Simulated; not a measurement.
ScB$_{2}$: how the axes shrink under pressure

ScB$_{2}$, P6/mmm, a = 3.143 Å, c = 3.525 Å. The structure is a COD entry; whether it is the stable form wasn't checked. The program: r2SCAN, PAW, 500 eV, Γ-centred 18×18×12 mesh on 3 atoms, Gaussian smearing 0.10 eV; no spin polarisation. Cell and atoms are relaxed at each pressure, and no other structure is tried, so the rows at high pressure may lie past a change of phase. y = 100 ln(c/c0) with c0 = 3.5246 Å, so nearly a change in per cent. The pressures are the targets, met within 0.07 GPa.

```tsv
P (GPa)	y	100 ln(a/a0)
-2.0	?	?
0.0	0.00	0.00
2.0	-0.39	-0.30
5.0	-0.96	-0.75
10.0	-1.83	-1.44
20.0	-3.38	-2.67
40.0	-5.91	-4.72
```

Q: Fit y = c1 P + c2 P² to the other rows, give the linear compressibility along c, and predict the missing y.

A: Least squares on the rows shown. y = −0.1928 P + 0.001128 P². The linear compressibility along c is −c1/100 = 1.93 per TPa, against 1.51 along a from the same fit to the last column (its missing entry is 0.32): the crystal is softer along c at low pressure. At P = -2.0 the fit asked for gives 0.39. The run gave 0.42, so the fit is 0.03 too low, within twice the rms miss on the fitted rows (0.02).

Time and hardware: 7 of the runs behind this (inputs of 3 atoms) took 41 to 54 s of wall time each (median 42 s), on one thread of Arm Neoverse V1 or Arm Neoverse V2. Among them: r2SCAN cell relaxation, 47 s. The hosts were shared, so the times are rough. The program was a development build.
